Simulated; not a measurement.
Input and command of a calculation (plane waves; scalar-relativistic PAW potentials unless the input names others):

```yaml
crystal:
  lattice:
    - [6.1019716954, 0.0680779091, 0.5186016983]
    - [-2.9922392112, 5.1660729234, -0.0095846729]
    - [0.4832598668, 0.2683502147, 4.1199487865]
  atoms:
    - { symbol: Cs, position: [0.3437850247, 0.6719313621, 0.2526374212] }
    - { symbol: Cs, position: [0.6562149753, 0.3280686379, 0.7473625788] }
    - { symbol: Pt, position: [0.0, 0.0, 0.0] }
    - { symbol: C, position: [-0.1271555907, -0.063531222, 0.5362516279] }
    - { symbol: C, position: [0.1271555907, 0.063531222, 0.4637483721] }
basis:
  ecutwfc: 420
kpoints:
  mp_grid: { grid: [6, 6, 8] }
hamiltonian:
  xc: pbe
  dispersion: d3bj
scf:
  occupations: { method: gaussian, width: 0.01 }
  max_iter: 60
output:
  forces: true
  eigenvalues: true
  stress: true
ENCUT: 0.3
```

```bash
dft run input.yaml --threads 2 --pin off --max-ram 5120MiB --backend cpu --events-out ev --progress --plain --runs-dir out
```

Q: What is wrong with this input?

A: The program refuses it, because of a keyword of another program (ENCUT: not typed → 0.3). Without that key it is accepted.

Abridged log:
```
Error: YAML parse error: error: line 26 column 1: unknown field `ENCUT`, expected one of crystal, accuracy, basis, kpoints, hamiltonian, magnetization, projection, total_charge, correlation, batch, efield, external_charges, scf, relax, neb, saddle, md, ramp, phonons, dielectric, real_time, elastic, magnetic_configurations, gw, evaluate, workflow, output, checkpoint, execution
  --> <input>:26:1
   |
24 |   eigenvalues: true
25 |   stress: true
26 | ENCUT: 0.3
   | ^ unknown field `ENCUT`, expected one of crystal, accuracy, basis, kpoints, hamiltonian, magnetization, projection, total_charge, correlation, batch, efield, external_charges, scf, relax, neb, saddle, md, ramp, phonons, dielectric, real_time, elastic, magnetic_configurations, gw, evaluate, workflow, output, checkpoint, execution
```